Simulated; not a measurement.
# Calculated with an electronic-structure code: LiHg, relaxation

Run with:

```bash
dft run input.yaml --threads 2 --pin off --max-ram 2560MiB --backend cpu --events-out ev --progress --plain --runs-dir out
```

input.yaml:

```yaml
crystal:
  lattice:
    - [3.263785, 0.0, 0.0]
    - [0.0, 3.263785, 0.0]
    - [0.0, 0.0, 3.263785]
  atoms:
    - { symbol: Li, position: [0.5, 0.5, 0.5] }
    - { symbol: Hg, position: [0.0, 0.0, 0.0] }
  symmetry: { tolerance: 0.0003 }
kpoints:
  mp_grid: { grid: [8, 8, 8], shift: [0, 0, 0] }
magnetization:
  spin_polarized: false
scf:
  occupations: { method: gaussian, width: 0.0189 }
  lower_state_search: "off"
hamiltonian:
  pseudopotentials: { kind: paw }
  xc: pbe
basis:
  ecutwfc: 420
  fft_grid_basis: typed
relax:
  max_steps: 60
  cell: { p_target: 0.0 }
output:
  forces: true
  stress: true
  eigenvalues: true
  bader: true
  populations: true
  elf: true
  write_potential: true
  volumetric_format: npy
  dos:
    e_range: [-12, 8]
    de: 0.05
    projected: { site_lists: { Hg: [Hg], Li: [Li] } }
  write_density: true
checkpoint:
  read: saved_state
```

Origin of the cell: a database entry, scaled a little.

The saved state is a converged single point of the same cell.

Steps («new basis» is an SCF on plane waves selected anew at the same cell):

| step | ΔF (meV/atom) | max force component (eV/Å) | P (GPa) | volume (Å³) | SCF iterations | step was |
| --- | --- | --- | --- | --- | --- | --- |
| 1 | 0.0 | 0.000 | 2.85 | 34.77 | 4 | accepted |
| 2 | -12.6 | 0.000 | -0.40 | 38.25 | 6 | accepted |
| 3 | -12.9 | 0.000 | -0.02 | 37.79 | 4 | accepted |
| 4 | -13.2 | 0.000 | -0.03 | 37.79 | 6 | new basis |

Step 1, with forces in eV/Å:

```xyz
2
Lattice="3.264 0.000 0.000 0.000 3.264 0.000 0.000 0.000 3.264" Properties=species:S:1:pos:R:3:forces:R:3 pbc="T T T" step=1
Li    1.632    1.632    1.632    0.000    0.000    0.000
Hg    0.000    0.000    0.000    0.000    0.000    0.000
```

Step 2, with forces in eV/Å:

```xyz
2
Lattice="3.369 0.000 0.000 0.000 3.369 0.000 0.000 0.000 3.369" Properties=species:S:1:pos:R:3:forces:R:3 pbc="T T T" step=2
Li    1.685    1.685    1.685    0.000    0.000    0.000
Hg    0.000    0.000    0.000    0.000    0.000    0.000
```

Step 4, with forces in eV/Å:

```xyz
2
Lattice="3.356 0.000 0.000 0.000 3.356 0.000 0.000 0.000 3.356" Properties=species:S:1:pos:R:3:forces:R:3 pbc="T T T" step=4
Li    1.678    1.678    1.678    0.000    0.000    0.000
Hg    0.000    0.000    0.000    0.000    0.000    0.000
```

| Property | Result |
| --- | --- |
| Free energy lowered by | 13.2 meV/atom |
| Volume change | 8.69 % |
| Final pressure | -0.03 GPa |
| Relaxation steps listed | 4 |
| Formation energy (elements under the same functional, gases as molecules, uncorrected) | -0.381 eV/atom |
| Gap on the mesh | none (metal) |

Caveats: no moments, though an odd count or open d shells may carry them; no spin-orbit coupling, though heavy elements are present; the relaxation held the start's symmetry, so the end may be a saddle point.

The run took 9.6 s on 2 threads of AMD EPYC 7R43 64-Core Processor (Zen 3) (shared host), peak memory 0.37 GiB, from a saved density.
